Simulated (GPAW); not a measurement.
Runs of GPAW 26.7.0 on HfTe2. Symmetry: P-3m1, No. 164, trigonal system. Conventional cell: a = 3.992 Å, b = 3.992 Å, c = 7.032 Å, α = 90.00°, β = 90.00°, γ = 120.00°. Hf (site symmetry -3m) has 6 Te at 2.89 Å as nearest neighbours. Te (site symmetry 3m) is surrounded by 3 Hf at 2.89 Å. The cell is a database's computed one.

```tsv
task	level	potentials or basis	spin	k mesh	smearing	band path	band points	spin axis theta (degrees)	spin axis phi (degrees)	soc after scf	gap on the mesh (eV)	pressure (GPa)	largest force (eV/Å)
single point	PBE	GPAW PAW data sets (gpaw-data 1.2.1), pw	off	8 × 8 × 4	fermi-dirac 0.05 eV	-	-	-	-	-	none	0.5	0.20
single point	PBE	GPAW PAW data sets (gpaw-data 1.2.1), pw	off	8 × 8 × 4	gaussian 0.014 eV	-	-	-	-	-	none	0.5	0.20
single point	PBE	GPAW PAW data sets (gpaw-data 1.2.1), pw	off	8 × 8 × 4	gaussian 0.021 eV	-	-	-	-	-	none	0.5	0.20
single point	PBE	GPAW PAW data sets (gpaw-data 1.2.1), pw	off	8 × 8 × 4	gaussian 0.016 eV	-	-	-	-	-	none	0.5	0.20
single point	PBE	GPAW PAW data sets (gpaw-data 1.2.1), pw	off	8 × 8 × 4	gaussian 0.023 eV	-	-	-	-	-	none	0.5	0.20
single point	PBE	GPAW PAW data sets (gpaw-data 1.2.1), pw	off	8 × 8 × 4	gaussian 0.022 eV	-	-	-	-	-	none	0.5	0.20
band structure	PBEsol	PAW data sets generated in the run's folder for this functional, pw	SOC, no magnetisation	6 × 6 × 3	fermi-dirac 0.05 eV	GMKGALHA,LM,KH	80	0	0	second variation	-	(a)	0.01
```

Alike in all rows: cell as given; cutoff (eV) 600.

Problem. Fill in the values left out.

Solution. (a) -2.2.

Caveats: this functional lacks dispersion, which binds the layers, so the pressure and a relaxed spacing across them are unreliable; spin-orbit coupling was added after a scalar SCF, so levels and gaps hold it while energy, forces, pressure and moments don't (some runs); this program's spin-orbit splittings come out too wide for heavy elements (some runs).

A k mesh can miss the band edges, and rows without SOC leave out spin-orbit coupling on Hf, Te.

A gap of «none» marks a metal or a gap under the smearing width.

Wall-clock times with 3 atoms in the input: PBE single point (6 runs), 43 to 61 s each; PBEsol band structure, 1.9 min. They ran on one thread of Arm Neoverse V2 or Intel Xeon Platinum 8259CL (Skylake/Cascade Lake). The times give a sense of scale, and aren't a controlled comparison. The hosts were shared with other jobs, which can slow a run.
